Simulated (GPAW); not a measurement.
Here is a GPAW 26.7.0 calculation.

File run.py:

```python
from ase.dft.bandgap import bandgap
from ase.io import read, write
from gpaw import GPAW, PW

atoms = read('SiC.cif')

calc = GPAW(mode=PW(600),
            xc='HSE06',
            kpts={'size': (5, 5, 5), 'gamma': True},
            occupations={'name': 'fermi-dirac', 'width': 0.05},
            nbands=9,
            convergence={'density': 1e-05, 'energy': 1e-05},
            maxiter=60,
            txt='gpaw.txt')
atoms.calc = calc
energy = atoms.get_potential_energy()
forces = atoms.get_forces()
calc.write('gs.gpw')
write('result.traj', atoms)
print(f'Energy: {energy:.6f} eV')
print('Forces (eV/A):')
print(forces.round(4))
print('Fermi level:', round(calc.get_fermi_level(), 4), 'eV')
print(f'Gap: {bandgap(calc)[0]:.4f} eV, direct: {bandgap(calc, direct=True)[0]:.4f} eV')
```

Contents of SiC.cif:

```cif
data_SiC
_cell_length_a 3.08157135
_cell_length_b 3.08157135
_cell_length_c 3.08157135
_cell_angle_alpha 60.00000000
_cell_angle_beta 60.00000000
_cell_angle_gamma 60.00000000
_space_group_name_H-M_alt 'P1'
_space_group_name_Hall 'P 1'
_space_group_IT_number 1
loop_
_space_group_symop_operation_xyz
'x,y,z'
loop_
_atom_site_label
_atom_site_type_symbol
_atom_site_symmetry_multiplicity
_atom_site_Wyckoff_symbol
_atom_site_fract_x
_atom_site_fract_y
_atom_site_fract_z
_atom_site_occupancy
Si1 Si 1 a 0.0000000000 0.0000000000 0.0000000000 1
C1 C 1 a 0.7500000000 0.7500000000 0.7500000000 1
```

Potentials or basis: GPAW PAW data sets (gpaw-data 1.2.1), pw.

The run is started by

```bash
$ OMP_NUM_THREADS=1 python run.py
```

Q: Predict the band gap on the k mesh.

A: 2.81 eV, indirect (least direct gap 6.07 eV).

Caveat: the k mesh is coarse (spacing up to 0.50 Å⁻¹), so the values aren't converged, least of all with exact exchange; the PAW data sets were made with another functional, which shifts forces and pressure a little; an odd mesh through Γ misses points on the zone boundary, where band edges often lie.

The HSE06 single point behind this (2 atoms in its input) took 24 min (wall time) on one thread of Arm Neoverse V1. The host was shared with other jobs, which can slow a run.
